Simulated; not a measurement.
Write the native input for the program that does the following.

```
Task                                : band structure
Functional                          : r2SCAN
Potentials or basis                 : built-in PAW
Cutoff                              : 500 eV (not typed: the program's choice for these potentials)
k mesh                              : 9 × 9 × 9
Occupations                         : fermi-dirac, width 0.05 eV
Spin                                : no spin polarisation
Path                                : [["G", "X", "M", "G", "R", "X"], ["M", "R"]]
Points for each segment of the path : 14
```

The system is TiRh.

```
Rh Ti
1.0
     3.11520    0.00000    0.00000
     0.00000    3.11520    0.00000
     0.00000    0.00000    3.11520
Rh Ti
1 1
Cartesian
  0.0000 0.0000 0.0000
  1.5576 1.5576 1.5576
```

The cell comes from a database or a generator and needn't be the stable form of this composition.

The input as run:

input.yaml

```yaml
crystal:
  lattice:
    - [3.115202, 0.0, 0.0]
    - [0.0, 3.115202, 0.0]
    - [0.0, 0.0, 3.115202]
  atoms:
    - { symbol: Rh, position: [0.0, 0.0, 0.0] }
    - { symbol: Ti, position: [0.5, 0.5, 0.5] }
hamiltonian:
  xc: r2scan
  pseudopotentials: { kind: paw }
kpoints:
  mp_grid: { grid: [9, 9, 9] }
  band_path:
    path:
      - [[0.0, 0.0, 0.0], [0.0, 0.5, 0.0], [0.5, 0.5, 0.0], [0.0, 0.0, 0.0], [0.5, 0.5, 0.5], [0.0, 0.5, 0.0]]
      - [[0.5, 0.5, 0.0], [0.5, 0.5, 0.5]]
    npoints: 14
scf:
  occupations: { method: fermi_dirac, width: 0.05 }
  n_extra_bands: 6
output:
  forces: true
  stress: true
  eigenvalues: true
  fatbands: true
```

Potentials or basis: built-in PAW.

The run is started by

```console
$ dft run input.yaml --threads 2 --pin off --max-ram 5632MiB --backend cpu --events-out ev --progress --plain --runs-dir out
```

It gave:

```json
{"Pressure": "-4.5 GPa", "Band gap on the k mesh": "none (metal or under the smearing width)"}
```

Caveat: the PAW data sets come from PBE, with cores solved anew for the run's functional, which leaves a small shift of forces and pressure.

Wall time 2.8 s on 2 threads of Arm Neoverse V2, with other jobs on the host, peak memory 0.37 GiB.
